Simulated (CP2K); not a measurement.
# YN (F-43m) in CP2K: settings compared, part 2 of 3

CP2K 2026.2.

### Step 3. Band structure, LDA

The input, yn_bands.inp:

```
&GLOBAL
  PROJECT yn_bands
  RUN_TYPE ENERGY_FORCE
  PRINT_LEVEL LOW
&END GLOBAL
&FORCE_EVAL
  METHOD QS
  STRESS_TENSOR ANALYTICAL
  &DFT
    BASIS_SET_FILE_NAME BASIS_MOLOPT_UZH
    POTENTIAL_FILE_NAME GTH_POTENTIALS
    &MGRID
      CUTOFF 450
      REL_CUTOFF 60
      NGRIDS 4
    &END MGRID
    &QS
      METHOD GPW
      EPS_DEFAULT 1.0E-10
    &END QS
    &KPOINTS
      SCHEME MONKHORST-PACK 9 9 9
      GAMMA_CENTERED T
      SYMMETRY T
      SYMMETRY_BACKEND SPGLIB
    &END KPOINTS
    &SCF
      SCF_GUESS ATOMIC
      EPS_SCF 1.0E-6
      MAX_SCF 100
      ADDED_MOS 13
      CHOLESKY OFF
      EPS_EIGVAL 1.0E-7
      &DIAGONALIZATION ON
        ALGORITHM STANDARD
      &END DIAGONALIZATION
      &MIXING ON
        METHOD BROYDEN_MIXING
        ALPHA 0.4
        BETA 1.5
        NBUFFER 8
      &END MIXING
      &SMEAR ON
        METHOD FERMI_DIRAC
        ELECTRONIC_TEMPERATURE [K] 116.045
      &END SMEAR
    &END SCF
    &XC
      &XC_FUNCTIONAL
        &LDA_X
        &END LDA_X
        &LDA_C_PW
        &END LDA_C_PW
      &END XC_FUNCTIONAL
    &END XC
    &PRINT
      &KPOINTS ON
      &END KPOINTS
      &MULLIKEN ON
      &END MULLIKEN
      &MO ON
        ENERGIES T
        OCCUPATION_NUMBERS T
        &EACH
          QS_SCF 0
        &END EACH
        ADD_LAST NUMERIC
      &END MO
      &LOWDIN ON
      &END LOWDIN
      &HIRSHFELD ON
        SHAPE_FUNCTION DENSITY
      &END HIRSHFELD
      &BAND_STRUCTURE
        FILE_NAME bands.bs
        ADDED_MOS 2
        &KPOINT_SET
          UNITS B_VECTOR
          NPOINTS 10
          SPECIAL_POINT GAMMA 0.00000000 0.00000000 0.00000000
          SPECIAL_POINT X 0.50000000 0.00000000 0.50000000
          SPECIAL_POINT W 0.50000000 0.25000000 0.75000000
          SPECIAL_POINT K 0.37500000 0.37500000 0.75000000
          SPECIAL_POINT GAMMA 0.00000000 0.00000000 0.00000000
          SPECIAL_POINT L 0.50000000 0.50000000 0.50000000
          SPECIAL_POINT U 0.62500000 0.25000000 0.62500000
          SPECIAL_POINT W 0.50000000 0.25000000 0.75000000
          SPECIAL_POINT L 0.50000000 0.50000000 0.50000000
          SPECIAL_POINT K 0.37500000 0.37500000 0.75000000
        &END KPOINT_SET
        &KPOINT_SET
          UNITS B_VECTOR
          NPOINTS 10
          SPECIAL_POINT U 0.62500000 0.25000000 0.62500000
          SPECIAL_POINT X 0.50000000 0.00000000 0.50000000
        &END KPOINT_SET
      &END BAND_STRUCTURE
    &END PRINT
  &END DFT
  &SUBSYS
    &CELL
      A 3.7448276137 0.0000000000 0.0000000000
      B 1.8724138068 3.2431158462 0.0000000000
      C 1.8724138068 1.0810386154 3.0576389427
      PERIODIC XYZ
    &END CELL
    &COORD
      SCALED
      Y   0.0000000000 0.0000000000 0.0000000000
      N   0.2500000000 0.2500000000 0.2500000000
    &END COORD
    &KIND Y
      BASIS_SET TZVP-MOLOPT-PBE-GTH-q11
      POTENTIAL GTH-PADE-q11
    &END KIND
    &KIND N
      BASIS_SET TZVP-MOLOPT-PBE-GTH-q5
      POTENTIAL GTH-PADE-q5
    &END KIND
    &PRINT
      &ATOMIC_COORDINATES ON
      &END ATOMIC_COORDINATES
      &CELL ON
      &END CELL
    &END PRINT
  &END SUBSYS
  &PRINT
    &FORCES ON
    &END FORCES
    &STRESS_TENSOR ON
    &END STRESS_TENSOR
  &END PRINT
&END FORCE_EVAL
```

Potentials or basis: GTH_POTENTIALS Y GTH-PADE-q11, N GTH-PADE-q5; TZVP-MOLOPT-PBE-GTH basis.

On the command line:

```sh
$ OMP_NUM_THREADS=1 cp2k.psmp -i yn_bands.inp -o yn_bands.out
```

yn_bands.out:

```text

 CP2K| version string:                                       CP2K version 2026.2
 CP2K| Input file name                                              yn_bands.inp

 GLOBAL| Force Environment number                                              1
 GLOBAL| Basis set file name                                    BASIS_MOLOPT_UZH
 GLOBAL| Potential file name                                      GTH_POTENTIALS
 GLOBAL| MM Potential file name                                     MM_POTENTIAL
 GLOBAL| Coordinate file name                                      __STD_INPUT__
 GLOBAL| Method name                                                        CP2K
 GLOBAL| Project name                                                   yn_bands
 GLOBAL| Run type                                                   ENERGY_FORCE
 GLOBAL| FFT library                                                       FFTW3
[... 8 lines left out ...]
 GLOBAL| CPU model name                          Intel(R) Xeon(R) Platinum 8488C

 CELL| Volume [angstrom^3]:                                            37.134749
 CELL| Vector a [angstrom]:       3.745     0.000     0.000   |a| =     3.744828
 CELL| Vector b [angstrom]:       1.872     3.243     0.000   |b| =     3.744828
[... 601 lines left out ...]
 KPOINTS| Number of k-points in set    2                                      11
 KPOINTS| In units of b-vector [2pi/Bohr]
 KPOINTS| Special point     1           U     0.625000     0.250000     0.625000
 KPOINTS| Special point     2           X     0.500000     0.000000     0.500000

 ENERGY| Total FORCE_EVAL ( QS ) energy [hartree]            -48.437842592312663

 FORCES| Atomic forces [hartree/bohr]
 FORCES|   Atom     x               y               z               |f|
 FORCES|      1 -7.16897921E-10 -5.03508610E-09 -1.37918645E-08   1.46997130E-08
 FORCES|      2  1.29251735E-09  5.36745856E-09  1.40256674E-08   1.50731403E-08
 FORCES| Sum     5.75619427E-10  3.32372463E-10  2.33802859E-10
 FORCES| Total atomic force                                       7.04608370E-10

 STRESS| Analytical stress tensor [bar]
 STRESS|                        x                   y                   z
 STRESS|      x       -7.42458138747E+04  -1.00793955502E-03  -6.15486950662E-04
 STRESS|      y       -1.00793955502E-03  -7.42457847357E+04   4.35688603521E-04
 STRESS|      z       -6.15486950662E-04   4.35688603521E-04  -7.42458661100E+04
 STRESS| 1/3 Trace                                            -7.42458215735E+04
 STRESS| Determinant                                          -4.09275786734E+14

 STRESS| Eigenvectors and eigenvalues of the analytical stress tensor [bar]
 STRESS|                        1                   2                   3
 STRESS| Eigenvalues  -7.42458661194E+04  -7.42458139026E+04  -7.42457846984E+04
 STRESS|      x           0.011679960491      0.999337688613     -0.034463932471
 STRESS|      y          -0.005208406320      0.034526617946      0.999390206654
 STRESS|      z           0.999918222169     -0.011493335965      0.005608226267
```

What came out:

```yaml
Free_energy: -1318.0607 eV
Pressure: -7.4 GPa
Band_gap_on_the_k_mesh: 2.04 eV, indirect (least direct gap 2.22 eV)
Band_gap_along_the_path: 1.98 eV, indirect (least direct gap 2.10 eV)
Mulliken_charges: Y +1.48; N -1.48 e
Hirshfeld_charges: Y +0.45; N -0.45 e
```

Levels at the corners of the path, in eV from the valence-band top:
| point | band 6 | band 7 | band 8 | band 9 | band 10 | band 11 |
| --- | --- | --- | --- | --- | --- | --- |
| Γ | -1.54 | -1.54 | -1.54 | 1.98 | 5.30 | 5.30 |
| X | -2.60 | -0.03 | -0.03 | 2.19 | 5.04 | 6.81 |
| W | -1.65 | -1.07 | 0.00 | 2.10 | 4.36 | 6.40 |
| K | -2.03 | -0.43 | -0.34 | 2.19 | 4.99 | 5.63 |
| Γ | -1.54 | -1.54 | -1.54 | 1.98 | 5.30 | 5.30 |
| L | -1.56 | -1.05 | -1.05 | 4.22 | 5.60 | 5.60 |
| U | -2.03 | -0.43 | -0.34 | 2.19 | 4.99 | 5.63 |
| W | -1.65 | -1.07 | 0.00 | 2.10 | 4.36 | 6.40 |
| L | -1.56 | -1.05 | -1.05 | 4.22 | 5.60 | 5.60 |
| K | -2.03 | -0.43 | -0.34 | 2.19 | 4.99 | 5.63 |
| U | -2.03 | -0.43 | -0.34 | 2.19 | 4.99 | 5.63 |
| X | -2.60 | -0.03 | -0.03 | 2.19 | 5.04 | 6.81 |

Caveat: Mulliken charges move with the basis; the basis of atomic orbitals isn't converged, which shifts pressures, moduli and gaps.

### Step 4. Band structure, PBEsol

yn_bands.inp: that of step 3 with these lines changed.

```diff
@@ -10,3 +10,3 @@
     BASIS_SET_FILE_NAME BASIS_MOLOPT_UZH
-    POTENTIAL_FILE_NAME GTH_POTENTIALS
+    POTENTIAL_FILE_NAME POTENTIAL_UZH
     &MGRID
@@ -14,3 +14,3 @@
       REL_CUTOFF 60
-      NGRIDS 4
+      NGRIDS 5
     &END MGRID
@@ -49,6 +49,6 @@
       &XC_FUNCTIONAL
-        &LDA_X
-        &END LDA_X
-        &LDA_C_PW
-        &END LDA_C_PW
+        &GGA_X_PBE_SOL
+        &END GGA_X_PBE_SOL
+        &GGA_C_PBE_SOL
+        &END GGA_C_PBE_SOL
       &END XC_FUNCTIONAL
@@ -101,5 +101,4 @@
     &CELL
-      A 3.7448276137 0.0000000000 0.0000000000
-      B 1.8724138068 3.2431158462 0.0000000000
-      C 1.8724138068 1.0810386154 3.0576389427
+      ABC 3.7448276137 3.7448276136 3.7448276136
+      ALPHA_BETA_GAMMA 60.0000000002 60.0000000003 60.0000000002
       PERIODIC XYZ
@@ -107,5 +106,4 @@
     &COORD
-      SCALED
       Y   0.0000000000 0.0000000000 0.0000000000
-      N   0.2500000000 0.2500000000 0.2500000000
+      N   1.8724138068 1.0810386154 0.7644097357
     &END COORD
@@ -113,3 +111,3 @@
       BASIS_SET TZVP-MOLOPT-PBE-GTH-q11
-      POTENTIAL GTH-PADE-q11
+      POTENTIAL GTH-PBE-q11
     &END KIND
@@ -117,3 +115,3 @@
       BASIS_SET TZVP-MOLOPT-PBE-GTH-q5
-      POTENTIAL GTH-PADE-q5
+      POTENTIAL GTH-PBE-q5
     &END KIND
```

Potentials or basis: POTENTIAL_UZH Y GTH-PBE-q11, N GTH-PBE-q5; TZVP-MOLOPT-PBE-GTH basis.

On the command line:

```sh
$ OMP_NUM_THREADS=1 cp2k.psmp -i yn_bands.inp -o yn_bands.out
```

yn_bands.out:

```text

 CP2K| version string:                                       CP2K version 2026.2
 CP2K| Input file name                                              yn_bands.inp

 GLOBAL| Force Environment number                                              1
 GLOBAL| Basis set file name                                    BASIS_MOLOPT_UZH
 GLOBAL| Potential file name                                       POTENTIAL_UZH
 GLOBAL| MM Potential file name                                     MM_POTENTIAL
 GLOBAL| Coordinate file name                                      __STD_INPUT__
 GLOBAL| Method name                                                        CP2K
 GLOBAL| Project name                                                   yn_bands
 GLOBAL| Run type                                                   ENERGY_FORCE
 GLOBAL| FFT library                                                       FFTW3
[... 8 lines left out ...]
 GLOBAL| CPU model name                          Intel(R) Xeon(R) Platinum 8488C

 CELL| Volume [angstrom^3]:                                            37.134749
 CELL| Vector a [angstrom]:       3.745     0.000     0.000   |a| =     3.744828
 CELL| Vector b [angstrom]:       1.872     3.243     0.000   |b| =     3.744828
 CELL| Vector c [angstrom]:       1.872     1.081     3.058   |c| =     3.744828
 CELL| Angle (b,c), alpha [degree]:                                    60.000000
 CELL| Angle (a,c), beta  [degree]:                                    60.000000
 CELL| Angle (a,b), gamma [degree]:                                    60.000000
 CELL| Numerically orthorhombic:                                              NO
 CELL| Periodicity                                                           XYZ

 CELL_REF| Volume [angstrom^3]:                                        37.134749
 CELL_REF| Vector a [angstrom     3.745     0.000     0.000   |a| =     3.744828
 CELL_REF| Vector b [angstrom     1.872     3.243     0.000   |b| =     3.744828
 CELL_REF| Vector c [angstrom     1.872     1.081     3.058   |c| =     3.744828
 CELL_REF| Angle (b,c), alpha [degree]:                                60.000000
 CELL_REF| Angle (a,c), beta  [degree]:                                60.000000
 CELL_REF| Angle (a,b), gamma [degree]:                                60.000000
 CELL_REF| Numerically orthorhombic:                                          NO
 CELL_REF| Periodicity                                                       XYZ
[... 9 lines left out ...]
 TOTAL NUMBERS AND MAXIMUM NUMBERS

  Total number of            - Atomic kinds:                                   2
                             - Atoms:                                          2
                             - Shell sets:                                     2
                             - Shells:                                        18
                             - Primitive Cartesian functions:                 12
                             - Cartesian basis functions:                     59
                             - Spherical basis functions:                     52

  Maximum angular momentum of- Orbital basis functions:                        3
                             - Local part of the GTH pseudopotential:          4
                             - Non-local part of the GTH pseudopotential:      4

 MODULE QUICKSTEP: ATOMIC COORDINATES IN ANGSTROM

   Atom Kind Element         X             Y             Z       Z(eff)     Mass
      1    1 Y    39      0.000000      0.000000      0.000000  11.0000  88.9059
      2    2 N     7      1.872414      1.081039      0.764410   5.0000  14.0067

 SCF PARAMETERS         Density guess:                                    ATOMIC
                        --------------------------------------------------------
                        max_scf:                                             100
[... 7 lines left out ...]
                        --------------------------------------------------------
                        level_shift [a.u.]:                             0.000000
                        added MOs                                        13    0
                        --------------------------------------------------------
[... 93 lines left out ...]
  Total charge density g-space grids:          -0.0000000007

  Overlap energy of the core charge distribution:               0.00000000000025
  Self energy of the core charge distribution:                -96.67531473457646
  Core Hamiltonian energy:                                     23.13191182260405
  Hartree energy:                                              32.93020087872301
  Exchange-correlation energy:                                 -7.53569621555456
  Electronic entropic energy:                                  -0.00000000000000
  Fermi energy:                                                 0.25736516719223

  Total energy:                                               -48.14889824880371
  Total energy (extrapolated to T->0):                        -48.14889824880371

 MO| EIGENVALUES AND OCCUPATION NUMBERS FOR K POINT 1
 MO|
 MO|  Index      Eigenvalue [a.u.]        Eigenvalue [eV]             Occupation
 MO|      1              -1.234786             -33.600231               2.000000
 MO|      2              -0.524138             -14.262527               2.000000
 MO|      3              -0.503068             -13.689188               2.000000
 MO|      4              -0.503068             -13.689186               2.000000
 MO|      5              -0.171255              -4.660081               2.000000
 MO|      6               0.176113               4.792288               2.000000
[... 377 lines left out ...]
 MO|     20               1.003251              27.299853               0.000000
 MO|     21               1.125552              30.627825               0.000000
 MO| Sum:                                                              16.000000
 MO| E(Fermi):            0.257365 a.u.          7.003262 eV
 MO| Band gap:            0.082224 a.u.          2.237426 eV

 [... the levels of further k-points ...]

 !-----------------------------------------------------------------------------!
                     Mulliken Population Analysis

 #  Atom  Element  Kind  Atomic population                           Net charge
       1     Y        1          9.477397                              1.522603
       2     N        2          6.522603                             -1.522603
 # Total charge                             16.000000                 -0.000000

 !-----------------------------------------------------------------------------!

 !-----------------------------------------------------------------------------!
                           Hirshfeld Charges

  #Atom  Element  Kind  Ref Charge     Population                    Net charge
      1       Y      1      11.000         10.546                         0.454
      2       N      2       5.000          5.454                        -0.454

  Total Charge                                                           -0.000
 !-----------------------------------------------------------------------------!

 LOWDIN POPULATION ANALYSIS

 #  Atom  Element  Kind  Atomic population                           Net charge
       1     Y        1         10.901485                              0.098515
       2     N        2          5.098515                             -0.098515
 # Total charge                             16.000000                  0.000000

 KPOINTS| Band Structure Calculation
 KPOINTS| Number of k-point sets                                               2
 KPOINTS| Number of added MOs/bands                                            2
 KPOINTS| Number of k-points in set    1                                      91
 KPOINTS| In units of b-vector [2pi/Bohr]
 KPOINTS| Special point     1       GAMMA     0.000000     0.000000     0.000000
 KPOINTS| Special point     2           X     0.500000     0.000000     0.500000
 KPOINTS| Special point     3           W     0.500000     0.250000     0.750000
 KPOINTS| Special point     4           K     0.375000     0.375000     0.750000
 KPOINTS| Special point     5       GAMMA     0.000000     0.000000     0.000000
 KPOINTS| Special point     6           L     0.500000     0.500000     0.500000
 KPOINTS| Special point     7           U     0.625000     0.250000     0.625000
 KPOINTS| Special point     8           W     0.500000     0.250000     0.750000
 KPOINTS| Special point     9           L     0.500000     0.500000     0.500000
 KPOINTS| Special point    10           K     0.375000     0.375000     0.750000
 KPOINTS| Number of k-points in set    2                                      11
 KPOINTS| In units of b-vector [2pi/Bohr]
 KPOINTS| Special point     1           U     0.625000     0.250000     0.625000
 KPOINTS| Special point     2           X     0.500000     0.000000     0.500000

 ENERGY| Total FORCE_EVAL ( QS ) energy [hartree]            -48.148894167398808

 FORCES| Atomic forces [hartree/bohr]
 FORCES|   Atom     x               y               z               |f|
 FORCES|      1  2.61113575E-08  1.62285933E-08 -3.38958984E-07   3.40350354E-07
 FORCES|      2  2.05094102E-06  1.58721215E-06 -9.87127659E-07   2.77489144E-06
 FORCES| Sum     2.07705238E-06  1.60344074E-06 -1.32608664E-06
 FORCES| Total atomic force                                       2.94001269E-06

 STRESS| Analytical stress tensor [bar]
 STRESS|                        x                   y                   z
 STRESS|      x       -3.56626976680E+04   2.91523400473E+00   2.05530265207E+00
 STRESS|      y        2.91523400473E+00  -3.56689284830E+04   1.24386666603E+00
 STRESS|      z        2.05530265207E+00   1.24386666603E+00  -3.56678633623E+04
 STRESS| 1/3 Trace                                            -3.56664965044E+04
 STRESS| Determinant                                          -4.53713126650E+13

 STRESS| Eigenvectors and eigenvalues of the analytical stress tensor [bar]
 STRESS|                        1                   2                   3
 STRESS| Eigenvalues  -3.56701768782E+04  -3.56685573671E+04  -3.56607552679E+04
 STRESS|      x          -0.296453457078     -0.377930624800      0.877088245631
 STRESS|      y           0.925833219085      0.111684620402      0.361053176145
 STRESS|      z          -0.234410320219      0.919072896132      0.316791435129
```

What came out:

| Item | Value |
| --- | --- |
| Free energy | -1310.1980 eV |
| Pressure | -3.6 GPa |
| Band gap on the k mesh | 1.99 eV, indirect (least direct gap 2.24 eV) |
| Band gap along the path | 1.93 eV, indirect (least direct gap 2.12 eV) |
| Mulliken charges | Y +1.52; N -1.52 e |
| Hirshfeld charges | Y +0.45; N -0.45 e |

Levels at the corners of the path, in eV from the valence-band top:
```csv
point,band 5,band 6,band 7,band 8,band 9,band 10,band 11,band 12
Γ,-11.79,-1.56,-1.56,-1.56,1.93,5.44,5.44,8.63
X,-10.78,-2.61,-0.03,-0.03,2.21,5.11,7.00,7.46
W,-10.75,-1.66,-1.06,0.00,2.12,4.43,6.56,7.65
K,-10.78,-2.04,-0.43,-0.34,2.21,5.05,5.76,8.33
Γ,-11.79,-1.56,-1.56,-1.56,1.93,5.44,5.44,8.63
L,-11.03,-1.55,-1.06,-1.06,4.25,5.73,5.73,6.63
U,-10.78,-2.04,-0.43,-0.34,2.21,5.05,5.76,8.33
W,-10.75,-1.66,-1.06,0.00,2.12,4.43,6.56,7.65
L,-11.03,-1.55,-1.06,-1.06,4.25,5.73,5.73,6.63
K,-10.78,-2.04,-0.43,-0.34,2.21,5.05,5.76,8.33
U,-10.78,-2.04,-0.43,-0.34,2.21,5.05,5.76,8.33
X,-10.78,-2.61,-0.03,-0.03,2.21,5.11,7.00,7.46
```

Caveat: Mulliken charges move with the basis; the potentials were made for another functional, which shifts forces and pressure; the basis of atomic orbitals isn't converged, which shifts pressures, moduli and gaps.

[end of part 2 of 3]
